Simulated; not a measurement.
The following input was run with an electronic-structure code.

```yaml
crystal:
  lattice:
    - [4.989087772, 0.0, 0.0]
    - [-2.494543886, 4.3206767523, 0.0]
    - [0.0, 0.0, 2.87331344]
  atoms:
    - { symbol: Ti, position: [0.66666667, 0.33333333, 0.5] }
    - { symbol: Ti, position: [0.33333333, 0.66666667, 0.5] }
    - { symbol: Ti, position: [0.0, 0.0, 0.0] }
    - { symbol: O, position: [0.60555924, 0.60555924, 0.0] }
    - { symbol: O, position: [0.39444076, 0.0, 0.0] }
    - { symbol: O, position: [0.0, 0.39444076, 0.0] }
basis:
  ecutwfc: 420
kpoints:
  mp_grid: { grid: [12, 12, 12] }
hamiltonian:
  xc: pbe
  hubbard: { sites: [{ species: Ti, l: d, u_eff: 4.0 }] }
scf:
  occupations: { method: gaussian, width: 0.1 }
output:
  forces: true
  stress: true
  eigenvalues: true
relax:
  adjacent_minimum: "off"
  f_tol: 0.01
  max_steps: 40
```

Command:
```bash
dft run input.yaml --threads 1 --pin off --max-ram 2560MiB --backend cpu --events-out ev --progress --plain --runs-dir out
```

Theory: DFT PBE+U, scalar-relativistic, plane waves, PAW.

Abridged output (final results; tables in files aren't shown):

```
SCF converged after 2 iterations
Free energy (F): -9197.718143 eV
Harris-Foulkes:  -9197.718143 eV  (|F-HF|=4.44e-9)
Internal energy: -9197.714445 eV  (E = F + TS)
E sigma→0 (E₀):  -9197.716294 eV
Entropy (-TS):   -0.003698 eV (-0.616 meV/atom)
Fermi energy:    16.395995 eV
--- Per-component energies (eV) ---
  E_band       = -361.128644
  E_kinetic    = 1354.237796
  E_local      = -3003.087664  (includes V_loc(G=0)·N_el)
  E_nonlocal   = 164.213045
  E_hartree    = 1194.980404
  E_xc         = -518.761211
  E_vxc        = -655.355408  (∫ρ·V_xc dr)
  E_hubbard    = 11.252161  (on-site DFT+U / exact-exchange correction)
  E_vhub       = 6.275330  (the Hubbard potential's part of the band-sum identity)
  E_paw        = -3616.082093  (= ΣΔE_a)
  E_vpaw       = -617.379735  (= ΣTr[D̂ρ^β])
  E_aug_tail   = 0.007731  (compensation charges beyond the density's cutoff)
  E_ewald      = -4784.474616
  E_smearing   = -0.003698  (= −TS)
--- Forces (eV/Å), atoms counted from 1 ---
  atom   1  Ti     0.00000000     0.00000000     0.00000000
  atom   2  Ti     0.00000000     0.00000000     0.00000000
  atom   3  Ti     0.00000000     0.00000000     0.00000000
  atom   4  O     -0.00005668    -0.00009816     0.00000000
  atom   5  O      0.00011335     0.00000000     0.00000000
  atom   6  O     -0.00005668     0.00009816     0.00000000
--- Stress (GPa, compression-positive) ---
        9.158061       0.000000       0.000000
        0.000000       9.158061       0.000000
        0.000000       0.000000       8.748730
  P = ⅓ Tr σ = 9.0216 GPa (90.216 kbar)
--- Band table (eV; the first three rows and the last of 133) ---
  k-point 0: bands = ["-42.5030", "-42.4222", "-42.2252", "-18.9808", "-18.9808", "-18.7855", "-18.7855", "-18.5516", "-18.5335", "-18.5335", "-18.4639", "-17.9938", "-5.7458", "-4.1470", "-4.1470", "7.0642", "8.7083", "8.7083", "9.7145", "9.9107", "9.9107", "10.5761", "10.5761", "10.8091", "12.6928", "15.2945", "15.8730", "15.8730", "17.2832", "17.3434", "17.3434", "17.3624", "17.3624"]
  k-point 1: bands = ["-42.4991", "-42.4190", "-42.2227", "-18.9718", "-18.9718", "-18.7790", "-18.7790", "-18.5919", "-18.5340", "-18.5340", "-18.4951", "-18.0197", "-5.6754", "-4.1521", "-4.1521", "7.1828", "8.6846", "8.6846", "9.7548", "9.8236", "9.8236", "10.3972", "10.5614", "10.5614", "13.1005", "15.4507", "15.7936", "15.7936", "17.3346", "17.3431", "17.3431", "17.4771", "17.4771"]
  k-point 2: bands = ["-42.4883", "-42.4101", "-42.2157", "-18.9469", "-18.9469", "-18.7609", "-18.7609", "-18.7007", "-18.5798", "-18.5360", "-18.5360", "-18.0901", "-5.4811", "-4.1674", "-4.1674", "7.5120", "8.6081", "8.6081", "9.4849", "9.6054", "9.6054", "9.9893", "10.5307", "10.5307", "13.9179", "15.6024", "15.6024", "15.9008", "17.4385", "17.4385", "17.4796", "17.5675", "17.5675"]
  k-point 132: bands = ["-42.4046", "-42.4046", "-42.1789", "-19.0577", "-19.0577", "-18.8960", "-18.7056", "-18.7056", "-18.6338", "-18.6338", "-18.5306", "-18.3542", "-4.4421", "-4.3027", "-4.3027", "7.9910", "7.9910", "8.4885", "8.4885", "8.6286", "8.8404", "9.7312", "10.7000", "10.7000", "15.0282", "15.1590", "15.1590", "17.5286", "17.5286", "18.0213", "18.2668", "18.2668", "18.3936"]
Occupation matrices written to <dir>
--- Relaxed structure (4 steps of the walk, 4 accepted, 0 SCFs on fresh bases) ---
  F+E_penalty+E_count = -9197.71814341 eV   max|allowed force component| = 1.134e-4 eV/Å
  atoms:
    - { symbol: Ti, position: [0.66666666, 0.33333333, 0.5] }
    - { symbol: Ti, position: [0.33333333, 0.66666666, 0.5] }
    - { symbol: Ti, position: [0.0, 0.0, 0.0] }
    - { symbol: O, position: [0.60687754, 0.60687754, 0.0] }
    - { symbol: O, position: [0.39312245, 0.0, 0.0] }
    - { symbol: O, position: [0.0, 0.39312245, 0.0] }
```

The relaxation met its thresholds.

Time: 82 s on 1 thread of Intel(R) Xeon(R) Platinum 8488C (Sapphire Rapids), with other jobs on the host, peak memory 0.71 GiB.

Spin polarisation was left out, and a magnetic state may lie lower.